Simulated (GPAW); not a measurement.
# BaO (Fm-3m) in GPAW: a series of runs

The runs below take BaO through G0W0 quasiparticle levels, with RPBE, LDA.

Program: GPAW 26.7.0. These are calculated values, not measurements. Logs are shortened: lines on timing, memory, paths and dates and some standing lists are left out, and cuts for length are marked. The log counts tension as positive stress, the text compression.

### Step 1. The structure

The structure is cubic, space group Fm-3m (No. 225). Conventional cell: a = 5.500 Å, b = 5.500 Å, c = 5.500 Å, α = 90.00°, β = 90.00°, γ = 90.00°. Ba (site symmetry m-3m) has 6 O at 2.75 Å as nearest neighbours. O (site symmetry m-3m) has 6 Ba at 2.75 Å as nearest neighbours.

### Step 2. G0W0 quasiparticle levels, RPBE

run.py

```python
import json
import numpy as np
from ase import Atoms
from ase.dft.bandgap import bandgap
from ase.io import write
from gpaw import GPAW, PW
from gpaw.response.g0w0 import G0W0

atoms = Atoms(['Ba', 'O'],
              cell=[[0.0, 2.75, 2.75],
                    [2.75, 0.0, 2.75],
                    [2.75, 2.75, 0.0]],
              scaled_positions=[[0.0, 0.0, 0.0],
                                [0.5, 0.5, 0.5]],
              pbc=True)

calc = GPAW(mode=PW(550),
            xc='RPBE',
            kpts={'size': (3, 3, 3), 'gamma': True},
            occupations={'name': 'fermi-dirac', 'width': 0.001},
            nbands=16,
            convergence={'density': 1e-06},
            maxiter=150,
            txt='gpaw.txt')
atoms.calc = calc
energy = atoms.get_potential_energy()
calc.write('gs.gpw')
write('result.traj', atoms)
print(f'Energy: {energy:.6f} eV')
print('Fermi level:', round(calc.get_fermi_level(), 4), 'eV')
print(f'Gap: {bandgap(calc)[0]:.4f} eV, direct: {bandgap(calc, direct=True)[0]:.4f} eV')

calc.diagonalize_full_hamiltonian(nbands=98)
calc.write('full.gpw', mode='all')

ibz = calc.get_ibz_k_points()
gap, vbm, cbm = bandgap(calc, output=None)
gap, direct, _ = bandgap(calc, direct=True, output=None)
gamma = int(np.abs(ibz).sum(1).argmin())
kpts = sorted({gamma, vbm[1], cbm[1], direct[1]})
gw = G0W0(calc='full.gpw',
          filename='gw',
          ecut=100,
          ecut_extrapolation=True,
          relbands=(-2, 2),
          kpts=kpts,
          integrate_gamma='WS',
          ppa=True)
gw.calculate()
results = {mode: {key: np.asarray(r[key]).tolist() for key in ['f', 'eps', 'vxc', 'exx', 'sigma', 'Z', 'qp', 'sigma_eskn']}
           for mode, r in gw.all_results.items()}
json.dump({'kpts': ibz[kpts].tolist(), 'results': results}, open('gw.json', 'w'))
for mode, r in results.items():
    f, qp = np.array(r['f']), np.array(r['qp'])
    print(mode, 'quasiparticle energies (eV):')
    print(qp.round(3))
    print(mode, 'gap:', round(qp[f < 0.5].min() - qp[f > 0.5].max(), 4), 'eV')
```

Potentials or basis: the program's PAW data sets (release 1.2.1) made for this functional, pw.

Run with:

```bash
$ OMP_NUM_THREADS=1 python run.py
```

gpaw.txt:

```text
__  _  _
 | _ |_)|_||  |
 |__||  | ||/\| - 26.7.0

Input parameters:
  mode=PW(ecut=550.0),
  convergence={'density': 1e-06},
  kpts=MonkhorstPack(size=(3, 3, 3), gamma=True),
  maxiter=150,
  nbands=16,
  occupations=Occupations(name='fermi-dirac', width=0.001),
  xc=XC(name='RPBE')

Diagonalizing LCAO Hamiltonian
Converting LCAO to pw mode

                O

       Ba

Atoms  # Å, Bohr magnetons
|   | symbol |        x |        y |        z |    initial magnetic moments |
|---|--------|----------|----------|----------|-----------------------------|
| 0 |     Ba | 0.000000 | 0.000000 | 0.000000 | ( 0.0000,  0.0000,  0.0000) |
| 1 |      O | 2.750000 | 2.750000 | 2.750000 | ( 0.0000,  0.0000,  0.0000) |

Unit cell  # Å
| periodic |        x |        y |        z |  lengths |    angles |
|----------|----------|----------|----------|----------|-----------|
|      yes | 0.000000 | 2.750000 | 2.750000 | 3.889087 | 60.000000 |
|      yes | 2.750000 | 0.000000 | 2.750000 | 3.889087 | 60.000000 |
|      yes | 2.750000 | 2.750000 | 0.000000 | 3.889087 | 60.000000 |

Number of symmetries: 48
Symmetry operations  # r_c * U_cc + t_c -> r_c
|    | kind |            matrix            |
|----|------|------------------------------|
|  0 |  σ   |  1, 0, 0,  1, 0,-1,  1,-1, 0 |
|  1 |  C2  |  1, 0, 0,  1,-1, 0,  1, 0,-1 |
|  2 |  E   |  1, 0, 0,  0, 1, 0,  0, 0, 1 |
|  3 |  σ   |  1, 0, 0,  0, 0, 1,  0, 1, 0 |
|  4 |  C4  |  1, 0,-1,  1, 0, 0,  1,-1, 0 |
|  5 |  S6  |  1, 0,-1,  1,-1, 0,  1, 0, 0 |
|  6 |  σ   |  1, 0,-1,  0, 1,-1,  0, 0,-1 |
|  7 |  C3  |  1, 0,-1,  0, 0,-1,  0, 1,-1 |
|  8 |  S6  |  1,-1, 0,  1, 0, 0,  1, 0,-1 |
|  9 |  C4  |  1,-1, 0,  1, 0,-1,  1, 0, 0 |
| 10 |  C3  |  1,-1, 0,  0,-1, 1,  0,-1, 0 |
| 11 |  σ   |  1,-1, 0,  0,-1, 0,  0,-1, 1 |
| 12 |  σ   |  0, 1, 0,  1, 0, 0,  0, 0, 1 |
| 13 |  C4  |  0, 1, 0,  0, 1,-1, -1, 1, 0 |
| 14 |  C3  |  0, 1, 0,  0, 0, 1,  1, 0, 0 |
| 15 |  S6  |  0, 1, 0, -1, 1, 0,  0, 1,-1 |
| 16 |  C2  |  0, 1,-1,  1, 0,-1,  0, 0,-1 |
| 17 |  σ   |  0, 1,-1,  0, 1, 0, -1, 1, 0 |
| 18 |  S4  |  0, 1,-1,  0, 0,-1,  1, 0,-1 |
| 19 |  C4  |  0, 1,-1, -1, 1, 0,  0, 1, 0 |
| 20 |  C3  |  0, 0, 1,  1, 0, 0,  0, 1, 0 |
| 21 |  σ   |  0, 0, 1,  0, 1, 0,  1, 0, 0 |
| 22 |  S6  |  0, 0, 1,  0,-1, 1, -1, 0, 1 |
| 23 |  C4  |  0, 0, 1, -1, 0, 1,  0,-1, 1 |
| 24 |  S4  |  0, 0,-1,  1, 0,-1,  0, 1,-1 |
| 25 |  C3  |  0, 0,-1,  0, 1,-1,  1, 0,-1 |
| 26 |  C2  |  0, 0,-1,  0,-1, 0, -1, 0, 0 |
| 27 |  S6  |  0, 0,-1, -1, 0, 0,  0,-1, 0 |
| 28 |  S4  |  0,-1, 1,  1,-1, 0,  0,-1, 0 |
| 29 |  C4  |  0,-1, 1,  0, 0, 1, -1, 0, 1 |
| 30 |  C2  |  0,-1, 1,  0,-1, 0,  1,-1, 0 |
| 31 |  σ   |  0,-1, 1, -1, 0, 1,  0, 0, 1 |
| 32 |  C3  |  0,-1, 0,  1,-1, 0,  0,-1, 1 |
| 33 |  S6  |  0,-1, 0,  0, 0,-1, -1, 0, 0 |
| 34 |  S4  |  0,-1, 0,  0,-1, 1,  1,-1, 0 |
| 35 |  C2  |  0,-1, 0, -1, 0, 0,  0, 0,-1 |
| 36 |  C2  | -1, 1, 0,  0, 1, 0,  0, 1,-1 |
| 37 |  S6  | -1, 1, 0,  0, 1,-1,  0, 1, 0 |
| 38 |  S4  | -1, 1, 0, -1, 0, 1, -1, 0, 0 |
| 39 |  C3  | -1, 1, 0, -1, 0, 0, -1, 0, 1 |
| 40 |  S6  | -1, 0, 1,  0, 0, 1,  0,-1, 1 |
| 41 |  C2  | -1, 0, 1,  0,-1, 1,  0, 0, 1 |
| 42 |  C3  | -1, 0, 1, -1, 1, 0, -1, 0, 0 |
| 43 |  S4  | -1, 0, 1, -1, 0, 0, -1, 1, 0 |
| 44 |  C2  | -1, 0, 0,  0, 0,-1,  0,-1, 0 |
| 45 |  i   | -1, 0, 0,  0,-1, 0,  0, 0,-1 |
| 46 |  σ   | -1, 0, 0, -1, 1, 0, -1, 0, 1 |
| 47 |  C2  | -1, 0, 0, -1, 0, 1, -1, 1, 0 |

BZ-sampling:
  Number of BZ points: 27
  Number of IBZ points: 4

  Monkhorst-Pack size: [3, 3, 3]
  Monkhorst-Pack shift: [0, 0, 0]

K-points  # in reciprocal-cell coordinates
|   |                                coordinates |     weight |
|---|--------------------------------------------|------------|
| 0 | (  0.00000000,   0.00000000,   0.00000000) | 0.03703704 |
| 1 | (  0.33333333,   0.33333333,  -0.33333333) | 0.44444444 |
| 2 | (  0.33333333,   0.33333333,   0.00000000) | 0.22222222 |
| 3 | (  0.33333333,   0.33333333,   0.33333333) | 0.29629630 |

Plane wave coefficients: 1243
Cutoff: 550.0 eV

Spin-components: 1 (collinear spins)
Bands:           16
Projectors:      11
Spin-degeneracy: 2
Datatype:        complex128

Parallelization:
  kpt:    1
  domain: 1
  band:   1

Density:
  Valence electrons: 16.0
  Components: 1
  Grid points: [24 24 24]
  Charge: 0.0  # |e|

Potential:
  Grid points: [24 24 24]

species:
  Ba:
    name:    Barium
    Z:       56.0
    valence: 10
    core:    46
    charge:  0.0  # [|e|]
    compensation charges:
      type: gauss
      rc: 0.37  # [Å]
      lmax: 2
    cutoffs:
      filter: 2.06  # [Å]
      core: 2.33  # [Å]
    projectors
    | kind |    occ | energy [eV] | rcut [Å] |
    |------|--------|-------------|----------|
    |   5s |  2.000 |     -33.663 |    1.164 |
    |   6s |  2.000 |      -3.183 |    1.164 |
    |   5p |  6.000 |     -18.775 |    1.164 |
    |    p |        |       0.000 |    1.164 |
    |    d |        |       0.000 |    1.164 |
    |    d |        |      27.211 |    1.164 |

    Using partial waves for Ba as LCAO basis

  O:
    name:    Oxygen
    Z:       8.0
    valence: 6
    core:    2
    charge:  0.0  # [|e|]
    compensation charges:
      type: gauss
      rc: 0.21  # [Å]
      lmax: 2
    cutoffs:
      filter: 1.17  # [Å]
      core: 0.83  # [Å]
    projectors
    | kind |    occ | energy [eV] | rcut [Å] |
    |------|--------|-------------|----------|
    |   2s |  2.000 |     -24.041 |    0.688 |
    |   2p |  4.000 |      -8.984 |    0.598 |
    |    s |        |       3.170 |    0.688 |
    |    p |        |      18.228 |    0.598 |
    |    d |        |       0.000 |    0.619 |

    Using partial waves for O as LCAO basis

Reference energy: -223330.709469  # eV

eigensolver:
  PPCG
  Converge bands: occupied
  niter=2

density mixing:
  MSR1-Mixer
  Pratt-step length: 0.05
  Maximum mixing coefficient: 0.75
  Old densities: 10
  SVD Regularization: 0.005
  Good broyden scale: 1.0
  Trust region scale: 1.0
  Backstep threshold: 4.0
  History deletion threshold: 6.0
  Fourier metric: weight=20.0, sigma=0.015

occupation numbers:
  Fermi-Dirac:
    width: 0.0010  # eV

poisson solver:
  ecut: 4400.0  # eV

xc functional:
  name: RPBE with 2 nearest neighbor stencil

convergence criteria:
- Maximum integral of absolute [dens]ity change: 1e-06 electrons / valence electron
- Maximum [total energy] change in last 3 cyles: 0.0005 eV / valence electron
- Maximum integral of absolute [eigenst]ate change: 4e-08 eV^2 / valence electron
maximum number of iterations: 150

SCF iterations
|iter     | |      energy | eigst |  dens |
|---------|-|-------------|-------|-------|
|iter:   1| |  -12.889949 | +0.20 |       |
|iter:   2| |  -12.316358 | -2.11 | -0.89 |
|iter:   3| |  -11.080879 | -1.34 | -0.95 |
|iter:   4| |  -11.055357 | -2.42 | -1.38 |
|iter:   5| |  -11.070900 | -3.00 | -1.61 |
|iter:   6| |  -11.071342 | -4.27 | -2.35 |
|iter:   7| |  -11.071880c| -4.47 | -2.75 |
|iter:   8| |  -11.071906c| -6.15 | -3.40 |
|iter:   9| |  -11.071907c| -7.12 | -4.11 |
|iter:  10| |  -11.071907c| -8.24c| -4.67 |
|iter:  11| |  -11.071907c| -8.94c| -5.40 |
|iter:  12| |  -11.071907c| -9.70c| -6.26c|

Converged in 12 steps
Energy contributions relative to reference atoms: (reference = -223330.709469)

Energy contributions:
  Kinetic:          16.927557
  Coulomb:         -13.536491
  Zero:              0.045960
  External:          0.000000
  Xc:              -14.508933
  Entropy:          -0.000000
  Spinorbit:         0.000000
  ----------------------------
  Free energy:     -11.071907
  Extrapolated:    -11.071907

dipole moment: (-33.296808, -33.296808, -33.296808)  # |e|*Ang

Fermi level: 8.023
Eigenvalues  # (at kpt = [0.000, 0.000, 0.000])
| band index |      eig [eV] | occ [0-2] |
|------------|---------------|-----------|
|          0 |       -18.400 |     2.000 |
|          1 |        -7.578 |     2.000 |
|          2 |        -2.923 |     2.000 |
|          3 |        -2.923 |     2.000 |
|          4 |        -2.923 |     2.000 |
|          5 |         7.157 |     2.000 |
[... 8 lines left out ...]
|         14 |        17.505 |     0.000 |
|         15 |        26.283 |     0.000 |

Gap: 2.720 eV
Transition (v -> c):
  (s=0, k=1, n=7, [0.33, 0.33, -0.33]) -> (s=0, k=2, n=8, [0.33, 0.33, 0.00])
Direct/indirect transitions are different
Direct gap: 2.789 eV
Transition at: (s=0, k=2, n=7, [0.33, 0.33, 0.00])
# Writing to gs.gpw (mode='')

Matrix size: 1243x1243
# Writing to full.gpw (mode='all')
```

Run time: 58 s. Hardware: 1 thread of Arm Neoverse V2, shared host; peak memory 0.32 GiB.

These settings aren't checked as converged: the numbers below hold their error.

What came out:

| Property | Result |
| --- | --- |
| Free energy | -11.0719 eV |
| Band gap on the k mesh, mean-field level | 2.72 eV, indirect (least direct gap 2.79 eV) |
| Quasiparticle gap | 3.77 eV |
| Least direct quasiparticle gap | 3.83 eV |

Caveat: the k mesh is coarse (spacing up to 0.66 Å⁻¹), so the values aren't converged; the extrapolation in the response cutoff is poor; the quasiparticle gap is taken among the few k points that were corrected; the k mesh is too small for a converged quasiparticle gap; the long-wavelength limit can be off by a per cent or two; spin-orbit coupling is left out, which moves the levels of the heavy elements; an odd mesh through Γ misses points on the zone boundary, where band edges often lie.

### Step 3. G0W0 quasiparticle levels, LDA

run.py: that of step 2 with these lines changed.

```diff
@@ -17,3 +17,3 @@
 calc = GPAW(mode=PW(550),
-            xc='RPBE',
+            xc='LDA',
             kpts={'size': (3, 3, 3), 'gamma': True},
```

Potentials or basis: the program's PAW data sets (release 1.2.1) made for this functional, pw.

Run with:

```bash
$ OMP_NUM_THREADS=1 python run.py
```

gpaw.txt:

```text
__  _  _
 | _ |_)|_||  |
 |__||  | ||/\| - 26.7.0

Input parameters:
  mode=PW(ecut=550.0),
  convergence={'density': 1e-06},
  kpts=MonkhorstPack(size=(3, 3, 3), gamma=True),
  maxiter=150,
  nbands=16,
  occupations=Occupations(name='fermi-dirac', width=0.001),
  xc=XC(name='LDA')

Diagonalizing LCAO Hamiltonian
Converting LCAO to pw mode

                O

       Ba

Atoms  # Å, Bohr magnetons
|   | symbol |        x |        y |        z |    initial magnetic moments |
|---|--------|----------|----------|----------|-----------------------------|
| 0 |     Ba | 0.000000 | 0.000000 | 0.000000 | ( 0.0000,  0.0000,  0.0000) |
| 1 |      O | 2.750000 | 2.750000 | 2.750000 | ( 0.0000,  0.0000,  0.0000) |

Unit cell  # Å
| periodic |        x |        y |        z |  lengths |    angles |
|----------|----------|----------|----------|----------|-----------|
|      yes | 0.000000 | 2.750000 | 2.750000 | 3.889087 | 60.000000 |
|      yes | 2.750000 | 0.000000 | 2.750000 | 3.889087 | 60.000000 |
|      yes | 2.750000 | 2.750000 | 0.000000 | 3.889087 | 60.000000 |

Number of symmetries: 48
Symmetry operations  # r_c * U_cc + t_c -> r_c
|    | kind |            matrix            |
|----|------|------------------------------|
|  0 |  σ   |  1, 0, 0,  1, 0,-1,  1,-1, 0 |
|  1 |  C2  |  1, 0, 0,  1,-1, 0,  1, 0,-1 |
|  2 |  E   |  1, 0, 0,  0, 1, 0,  0, 0, 1 |
|  3 |  σ   |  1, 0, 0,  0, 0, 1,  0, 1, 0 |
|  4 |  C4  |  1, 0,-1,  1, 0, 0,  1,-1, 0 |
|  5 |  S6  |  1, 0,-1,  1,-1, 0,  1, 0, 0 |
|  6 |  σ   |  1, 0,-1,  0, 1,-1,  0, 0,-1 |
|  7 |  C3  |  1, 0,-1,  0, 0,-1,  0, 1,-1 |
|  8 |  S6  |  1,-1, 0,  1, 0, 0,  1, 0,-1 |
|  9 |  C4  |  1,-1, 0,  1, 0,-1,  1, 0, 0 |
| 10 |  C3  |  1,-1, 0,  0,-1, 1,  0,-1, 0 |
| 11 |  σ   |  1,-1, 0,  0,-1, 0,  0,-1, 1 |
| 12 |  σ   |  0, 1, 0,  1, 0, 0,  0, 0, 1 |
| 13 |  C4  |  0, 1, 0,  0, 1,-1, -1, 1, 0 |
| 14 |  C3  |  0, 1, 0,  0, 0, 1,  1, 0, 0 |
| 15 |  S6  |  0, 1, 0, -1, 1, 0,  0, 1,-1 |
| 16 |  C2  |  0, 1,-1,  1, 0,-1,  0, 0,-1 |
| 17 |  σ   |  0, 1,-1,  0, 1, 0, -1, 1, 0 |
| 18 |  S4  |  0, 1,-1,  0, 0,-1,  1, 0,-1 |
| 19 |  C4  |  0, 1,-1, -1, 1, 0,  0, 1, 0 |
| 20 |  C3  |  0, 0, 1,  1, 0, 0,  0, 1, 0 |
| 21 |  σ   |  0, 0, 1,  0, 1, 0,  1, 0, 0 |
| 22 |  S6  |  0, 0, 1,  0,-1, 1, -1, 0, 1 |
| 23 |  C4  |  0, 0, 1, -1, 0, 1,  0,-1, 1 |
| 24 |  S4  |  0, 0,-1,  1, 0,-1,  0, 1,-1 |
| 25 |  C3  |  0, 0,-1,  0, 1,-1,  1, 0,-1 |
| 26 |  C2  |  0, 0,-1,  0,-1, 0, -1, 0, 0 |
| 27 |  S6  |  0, 0,-1, -1, 0, 0,  0,-1, 0 |
| 28 |  S4  |  0,-1, 1,  1,-1, 0,  0,-1, 0 |
| 29 |  C4  |  0,-1, 1,  0, 0, 1, -1, 0, 1 |
| 30 |  C2  |  0,-1, 1,  0,-1, 0,  1,-1, 0 |
[... 84 lines left out ...]
    Z:       8.0
    valence: 6
    core:    2
    charge:  0.0  # [|e|]
    compensation charges:
      type: gauss
      rc: 0.21  # [Å]
      lmax: 2
    cutoffs:
      filter: 1.17  # [Å]
      core: 0.83  # [Å]
    projectors
    | kind |    occ | energy [eV] | rcut [Å] |
    |------|--------|-------------|----------|
    |   2s |  2.000 |     -23.752 |    0.688 |
    |   2p |  4.000 |      -9.195 |    0.598 |
    |    s |        |       3.459 |    0.688 |
    |    p |        |      18.016 |    0.598 |
    |    d |        |       0.000 |    0.619 |

    Using partial waves for O as LCAO basis

Reference energy: -223135.681621  # eV

eigensolver:
  PPCG
  Converge bands: occupied
  niter=2

density mixing:
  MSR1-Mixer
  Pratt-step length: 0.05
  Maximum mixing coefficient: 0.75
  Old densities: 10
  SVD Regularization: 0.005
  Good broyden scale: 1.0
  Trust region scale: 1.0
  Backstep threshold: 4.0
  History deletion threshold: 6.0
  Fourier metric: weight=20.0, sigma=0.015

occupation numbers:
  Fermi-Dirac:
    width: 0.0010  # eV

poisson solver:
  ecut: 4400.0  # eV

xc functional:
  name: None

convergence criteria:
- Maximum integral of absolute [dens]ity change: 1e-06 electrons / valence electron
- Maximum [total energy] change in last 3 cyles: 0.0005 eV / valence electron
- Maximum integral of absolute [eigenst]ate change: 4e-08 eV^2 / valence electron
maximum number of iterations: 150

SCF iterations
|iter     | |      energy | eigst |  dens |
|---------|-|-------------|-------|-------|
|iter:   1| |  -14.967671 | +0.23 |       |
|iter:   2| |  -14.417714 | -2.13 | -0.90 |
|iter:   3| |  -13.206611 | -1.43 | -0.96 |
|iter:   4| |  -13.155193 | -2.51 | -1.39 |
|iter:   5| |  -13.138293 | -3.31 | -1.63 |
|iter:   6| |  -13.137450 | -4.38 | -2.43 |
|iter:   7| |  -13.137453c| -5.25 | -2.88 |
|iter:   8| |  -13.137448c| -6.38 | -3.51 |
|iter:   9| |  -13.137447c| -7.53c| -4.12 |
|iter:  10| |  -13.137447c| -8.67c| -5.16 |
|iter:  11| |  -13.137447c| -9.79c| -5.65 |
|iter:  12| |  -13.137447c|-10.91c| -6.93c|

Converged in 12 steps
Energy contributions relative to reference atoms: (reference = -223135.681621)

Energy contributions:
  Kinetic:          12.097742
  Coulomb:          -9.548213
  Zero:              0.050394
  External:          0.000000
  Xc:              -15.737370
  Entropy:          -0.000000
  Spinorbit:         0.000000
  ----------------------------
  Free energy:     -13.137447
  Extrapolated:    -13.137447

dipole moment: (-33.195796, -33.195796, -33.195796)  # |e|*Ang

Fermi level: 7.533
Eigenvalues  # (at kpt = [0.000, 0.000, 0.000])
| band index |      eig [eV] | occ [0-2] |
|------------|---------------|-----------|
|          0 |       -18.825 |     2.000 |
|          1 |        -7.745 |     2.000 |
|          2 |        -3.258 |     2.000 |
|          3 |        -3.258 |     2.000 |
|          4 |        -3.258 |     2.000 |
|          5 |         6.574 |     2.000 |
[... 8 lines left out ...]
|         14 |        16.425 |     0.000 |
|         15 |        25.477 |     0.000 |

Gap: 2.478 eV
Transition (v -> c):
  (s=0, k=1, n=7, [0.33, 0.33, -0.33]) -> (s=0, k=2, n=8, [0.33, 0.33, 0.00])
Direct/indirect transitions are different
Direct gap: 2.548 eV
Transition at: (s=0, k=2, n=7, [0.33, 0.33, 0.00])
# Writing to gs.gpw (mode='')

Matrix size: 1243x1243
# Writing to full.gpw (mode='all')
```

It took 58 s on 1 thread of Arm Neoverse V2, shared host; peak memory 0.33 GiB.

The run converged, but some of its settings lie outside the range that counts as converged, so its numbers aren't taken as properties of the crystal.

What came out:

| Item | Value |
| --- | --- |
| Free energy | -13.1374 eV |
| Band gap on the k mesh, mean-field level | 2.48 eV, indirect (least direct gap 2.55 eV) |
| Quasiparticle gap | 3.84 eV |
| Least direct quasiparticle gap | 3.90 eV |

Caveat: the k mesh is coarse (spacing up to 0.66 Å⁻¹), so the values aren't converged; the extrapolation in the response cutoff is poor; the quasiparticle gap is taken among the few k points that were corrected; the k mesh is too small for a converged quasiparticle gap; the long-wavelength limit can be off by a per cent or two; spin-orbit coupling is left out, which moves the levels of the heavy elements; an odd mesh through Γ misses points on the zone boundary, where band edges often lie.
